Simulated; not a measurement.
All cells below were computed with r2SCAN (plane-wave PAW, no spin polarisation, atoms fixed as given).

**Question.** Rank them by the largest force on an atom, smallest first.
A.
LaBi2Se3 (500 eV, 8×8×4 mesh on the cell that ran, as a rule the primitive one, fermi-dirac 0.1 eV)
Space group P-3m1 (No. 164). a = 5.104 Å, b = 5.104 Å, c = 8.189 Å, α = 90.00°, β = 90.00°, γ = 120.00°
```csv
atom,site,symmetry,x,y,z
Se,2d,3m.,0.3333,0.6667,0.6460
Se,1b,-3m.,0.0000,0.0000,0.5000
La,1a,-3m.,0.0000,0.0000,0.0000
Bi,2d,3m.,0.3333,0.6667,0.2557
```
B.
BaHCl (500 eV, 4×4×3 mesh on the cell that ran, as a rule the primitive one, fermi-dirac 0.0332 eV)
```
Ba H Cl
1.0
     4.41572   -0.01111    0.01137
    -0.01111    4.45937   -0.00372
     0.01858   -0.00608    7.24033
Ba H Cl
2 2 2
Cartesian
  4.2774 2.0400 1.6202
  2.1762 4.3936 5.5061
  0.1773 4.4523 7.0986
  2.1567 1.6904 7.2188
  0.0368 2.0283 4.5709
  2.1816 4.2810 2.4694
```
C.
SnP3 (500 eV, 5×5×5 mesh on the cell that ran, as a rule the primitive one, fermi-dirac 0.0151 eV)
```
P Sn
1.0
     3.73825    2.15828    3.55071
    -3.73825    2.15828    3.55071
     0.00000   -4.31656    3.55071
P Sn
6 2
Direct
  0.79670 0.25500 0.79670
  0.79670 0.79670 0.25500
  0.25500 0.79670 0.79670
  0.20330 0.74500 0.20330
  0.74500 0.20330 0.20330
  0.20330 0.20330 0.74500
  0.25760 0.25760 0.25760
  0.74240 0.74240 0.74240
```

**Answer.** C (0.46 eV/Å), A (1.20 eV/Å), B (1.40 eV/Å).

Origins: BaHCl, a strained cell with displaced atoms; SnP3, a database entry at a rescaled volume; LaBi2Se3, a known structure type with other elements, at an estimated volume. Caveats for one or more cells: many states at the Fermi level without spin polarisation, so a magnetic state may lie lower.

Run times: 3 timed runs behind this (inputs of 6 to 8 atoms) needed 24 s to 2.4 min of wall time each, on 1 to 2 threads (processor not recorded). The program was a development build.
